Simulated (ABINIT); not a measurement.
# Zr (Im-3m) in ABINIT: single point with PBEsol

Aim: the single point of Zr with PBEsol.

Program: ABINIT 10.8.3 (patched build). These are calculated values, not measurements. Logs are shortened: lines on timing, memory, paths and dates and some standing lists are left out, and cuts for length are marked. The log counts tension as positive stress, the text compression.

### Step 1. The structure

The structure is cubic, space group Im-3m (No. 229). The conventional cell has a = 3.620 Å, b = 3.620 Å, c = 3.620 Å, α = 90.00°, β = 90.00°, γ = 90.00°. Around Zr (site symmetry m-3m) lie 8 Zr at 3.14 Å.

This isn't the form of Zr at room conditions, which is hcp.

### Step 2. Single point, PBEsol

The input, run.abi:

```
pp_dirpath "./"
pseudos "Zr.upf"

acell 3.1350119617 3.1350119617 3.1350119617 Angstrom
rprim
    -0.5773502692     0.5773502692     0.5773502692
     0.5773502692    -0.5773502692     0.5773502692
     0.5773502692     0.5773502692    -0.5773502692
ntypat 1
znucl 40
natom 1
typat 1
xcart
     0.0000000000     0.0000000000     0.0000000000 Angstrom

ecut 29.0

kptopt 1
ngkpt 8 8 8
nshiftk 1
shiftk 0.0 0.0 0.0

ixc -116133

nband 10
occopt 3
tsmear 0.00183747

nstep 100
tolvrs 1.0e-10

iomode 3
prtwf 0
prtden 0
prteig 0
prtebands 0
enunit 2
```

Potentials or basis: PseudoDojo NC SR PBEsol v0.4.1 standard.

Run with:

```sh
abinit run.abi > log 2>&1
```

run.abo:

```text
.Version 10.8.3 of ABINIT
 Symmetries : space group Im -3 m (#229); Bravais cI (body-center cubic)
================================================================================
 Values of the parameters that define the memory need of the present run
     intxc =       0    ionmov =       0      iscf =       7    lmnmax =       6
     lnmax =       6     mgfft =      30  mpssoang =       3    mqgrid =    3001
     natom =       1  nloc_mem =       1    nspden =       1   nspinor =       1
    nsppol =       1      nsym =      48    n1xccc =    2501    ntypat =       1
    occopt =       3   xclevel =       2
       mpw =        1220          nfft =       27000          nkpt =          29
================================================================================
================================================================================

--------------------------------------------------------------------------------
------------- Echo of variables that govern the present computation ------------
--------------------------------------------------------------------------------
 -outvars: echo values of preprocessed input variables --------
            acell      5.9243140091E+00  5.9243140091E+00  5.9243140091E+00 Bohr
              amu      9.12240000E+01
             ecut      2.90000000E+01 Hartree
           enunit           2
              ixc     -116133
         kptrlatt        8    0    0      0    8    0      0    0    8
          kptrlen      4.73945121E+01
            natom           1
            nband          10
            ngfft          30      30      30
             nkpt          29
            nstep         100
             nsym          48
           ntypat           1
           occopt           3
           prtden           0
        prtebands           0
           prteig           0
            prtwf           0
            rprim     -5.7735026920E-01  5.7735026920E-01  5.7735026920E-01
                       5.7735026920E-01 -5.7735026920E-01  5.7735026920E-01
                       5.7735026920E-01  5.7735026920E-01 -5.7735026920E-01
          spgroup         229
           tolvrs      1.00000000E-10
           tsmear      1.83747000E-03 Hartree
            typat      1
            znucl       40.00000

================================================================================

 chkinp: Checking input parameters for consistency.

================================================================================
== DATASET  1 ==================================================================

--- !DatasetInfo
iteration_state: {dtset: 1, }
dimensions: {natom: 1, nkpt: 29, mband: 10, nsppol: 1, nspinor: 1, nspden: 1, mpw: 1220, }
cutoff_energies: {ecut:  29.0, pawecutdg:  -1.0, }
electrons: {nelect:   1.20000000E+01, charge:   0.00000000E+00, occopt:   3.00000000E+00, tsmear:   1.83747000E-03, }
meta: {optdriver: 0, ionmov: 0, optcell: 0, iscf: 7, paral_kgb: 0, }
...

 Real(R)+Recip(G) space primitive vectors, cartesian coordinates (Bohr,Bohr^-1):
 R(1)= -3.4204043  3.4204043  3.4204043  G(1)=  0.0000000  0.1461815  0.1461815
 R(2)=  3.4204043 -3.4204043  3.4204043  G(2)=  0.1461815  0.0000000  0.1461815
 R(3)=  3.4204043  3.4204043 -3.4204043  G(3)=  0.1461815  0.1461815  0.0000000
 Unit cell volume ucvol=  1.6006350E+02 bohr^3
 Angles (23,13,12)=  1.09471221E+02  1.09471221E+02  1.09471221E+02 degrees

 getcut: wavevector=  0.0000  0.0000  0.0000  ngfft=  30  30  30
         ecut(hartree)=     29.000   => boxcut(ratio)=   2.08891

--- Pseudopotential description ------------------------------------------------
- pspini: atom type   1  psp file is ./Zr.upf
12 -116133 2 -1 1604                          pspcod,pspxc,lmax,lloc,mmax
     nproj     2     2     2

   2.26650068E+02                                ecore*ucvol(ha*bohr**3)
--------------------------------------------------------------------------------

================================================================================

--- !BeginCycle
iteration_state: {dtset: 1, }
solver: {iscf: 7, nstep: 100, nline: 4, wfoptalg: 0, }
tolerances: {tolvrs: 1.00E-10, }
...

     iter   Etot(hartree)      deltaE(h)  residm     vres2
 ETOT  1  -50.576925571397    -5.058E+01 9.483E-02 1.145E+01
 ETOT  2  -50.592747839594    -1.582E-02 1.071E-02 9.286E-01
 ETOT  3  -50.592979322915    -2.315E-04 9.841E-04 3.666E-04
 ETOT  4  -50.592979440039    -1.171E-07 1.280E-03 3.596E-06
 ETOT  5  -50.592979440770    -7.309E-10 1.507E-04 2.890E-08
 ETOT  6  -50.592979440776    -5.464E-12 2.614E-04 1.883E-10
 ETOT  7  -50.592979440775     4.832E-13 1.237E-04 1.152E-12

 At SCF step    7       vres2   =  1.15E-12 < tolvrs=  1.00E-10 =>converged.

 Cartesian components of stress tensor (hartree/bohr^3)
  sigma(1 1)=  2.28732433E-04  sigma(3 2)=  0.00000000E+00
  sigma(2 2)=  2.28732433E-04  sigma(3 1)=  0.00000000E+00
  sigma(3 3)=  2.28732433E-04  sigma(2 1)=  0.00000000E+00

--- !ResultsGS
iteration_state: {dtset: 1, }
comment   : Summary of ground state results
lattice_vectors:
- [ -3.4204043,   3.4204043,   3.4204043, ]
- [  3.4204043,  -3.4204043,   3.4204043, ]
- [  3.4204043,   3.4204043,  -3.4204043, ]
lattice_lengths: [   5.92431,    5.92431,    5.92431, ]
lattice_angles: [109.471, 109.471, 109.471, ] # degrees, (23, 13, 12)
lattice_volume:   1.6006350E+02
convergence: {deltae:  4.832E-13, res2:  1.152E-12, residm:  1.237E-04, diffor: null, }
etotal    :  -5.05929794E+01
entropy   :   0.00000000E+00
fermie    :   3.74787636E-01
cartesian_stress_tensor: # hartree/bohr^3
- [  2.28732433E-04,   0.00000000E+00,   0.00000000E+00, ]
- [  0.00000000E+00,   2.28732433E-04,   0.00000000E+00, ]
- [  0.00000000E+00,   0.00000000E+00,   2.28732433E-04, ]
pressure_GPa:  -6.7295E+00
xred      :
- [  0.0000E+00,   0.0000E+00,   0.0000E+00, Zr]
cartesian_forces: # hartree/bohr
- [ -0.00000000E+00,  -0.00000000E+00,  -0.00000000E+00, ]
force_length_stats: {min:   0.00000000E+00, max:   0.00000000E+00, mean:   0.00000000E+00, }
...

 Integrated electronic density in atomic spheres:
 ------------------------------------------------
 Atom  Sphere_radius  Integrated_density
    1        2.00000          8.39958633
================================================================================

 ----iterations are completed or convergence reached----

 Mean square residual over all n,k,spin=   51.843E-08; max=  12.374E-05
 reduced coordinates (array xred) for    1 atoms
       0.000000000000      0.000000000000      0.000000000000
 rms dE/dt=  0.0000E+00; max dE/dt=  0.0000E+00; dE/dt below (all hartree)
    1       0.000000000000      0.000000000000      0.000000000000

 cartesian coordinates (angstrom) at end:
    1      0.00000000000000     0.00000000000000     0.00000000000000

 cartesian forces (hartree/bohr) at end:
    1     -0.00000000000000    -0.00000000000000    -0.00000000000000
 frms,max,avg= 0.0000000E+00 0.0000000E+00   0.000E+00  0.000E+00  0.000E+00 h/b

 cartesian forces (eV/Angstrom) at end:
    1     -0.00000000000000    -0.00000000000000    -0.00000000000000
 frms,max,avg= 0.0000000E+00 0.0000000E+00   0.000E+00  0.000E+00  0.000E+00 e/A
 length scales=  5.924314009058  5.924314009058  5.924314009058 bohr
              =  3.135011961700  3.135011961700  3.135011961700 angstroms
 Fermi (or HOMO) energy (hartree) =   0.37479   Average Vxc (hartree)=  -0.41765
 Eigenvalues (hartree) for nkpt=  29  k points:
 kpt#   1, nband= 10, wtk=  0.00195, kpt=  0.0000  0.0000  0.0000 (reduced coord)
  -1.40600   -0.58127   -0.58127   -0.58127    0.17784    0.41500    0.41500    0.41500
   0.50450    0.50450
      occupation numbers for kpt#   1
   2.00000    2.00000    2.00000    2.00000    2.00000    0.00000    0.00000    0.00000
   0.00000    0.00000
 prteigrs : prtvol=0 or 1, do not print more k-points.

 Fermi (or HOMO) energy (eV) =  10.19849   Average Vxc (eV)= -11.36481
 Eigenvalues (   eV  ) for nkpt=  29  k points:
 kpt#   1, nband= 10, wtk=  0.00195, kpt=  0.0000  0.0000  0.0000 (reduced coord)
 -38.25923  -15.81718  -15.81718  -15.81718    4.83939   11.29280   11.29280   11.29280
  13.72806   13.72806
 prteigrs : prtvol=0 or 1, do not print more k-points.

--- !EnergyTerms
iteration_state     : {dtset: 1, }
comment             : Components of total free energy in Hartree
kinetic             :  1.44112133184226E+01
hartree             :  6.93845522658718E+00
xc                  : -9.93814147113927E+00
Ewald energy        : -3.83031925914989E+01
psp_core            :  1.41600092239116E+00
local_psp           : -3.03493665110333E+01
non_local_psp       :  5.23274373857276E+00
internal            : -5.05922873676977E+01
'-kT*entropy'       : -6.92073077471336E-04
total_energy        : -5.05929794407752E+01
total_energy_eV     : -1.37670510489791E+03
band_energy         : -5.08806867683486E+00
...

 Cartesian components of stress tensor (hartree/bohr^3)
  sigma(1 1)=  2.28732433E-04  sigma(3 2)=  0.00000000E+00
  sigma(2 2)=  2.28732433E-04  sigma(3 1)=  0.00000000E+00
  sigma(3 3)=  2.28732433E-04  sigma(2 1)=  0.00000000E+00

-Cartesian components of stress tensor (GPa)         [Pressure= -6.7295E+00 GPa]
- sigma(1 1)=  6.72954052E+00  sigma(3 2)=  0.00000000E+00
- sigma(2 2)=  6.72954052E+00  sigma(3 1)=  0.00000000E+00
- sigma(3 3)=  6.72954052E+00  sigma(2 1)=  0.00000000E+00

== END DATASET(S) ==============================================================
================================================================================

 -outvars: echo values of variables after computation  --------
            acell      5.9243140091E+00  5.9243140091E+00  5.9243140091E+00 Bohr
           etotal     -5.0592979441E+01
            fcart     -0.0000000000E+00 -0.0000000000E+00 -0.0000000000E+00
            rprim     -5.7735026920E-01  5.7735026920E-01  5.7735026920E-01
                       5.7735026920E-01 -5.7735026920E-01  5.7735026920E-01
                       5.7735026920E-01  5.7735026920E-01 -5.7735026920E-01
           strten      2.2873243304E-04  2.2873243304E-04  2.2873243304E-04
                       0.0000000000E+00  0.0000000000E+00  0.0000000000E+00
 Calculation completed.
```

Wall time 7.8 s (1 thread of Arm Neoverse V1, shared host); peak memory 0.06 GiB.

Results:

| Item | Value |
| --- | --- |
| Free energy | -1376.7051 eV |
| Pressure | -6.7 GPa |
| Band gap on the k mesh | none (metal or under the smearing width) |
| Valence electrons inside the program's atomic spheres | Zr 8.40 (radii [1.0584] Å) |
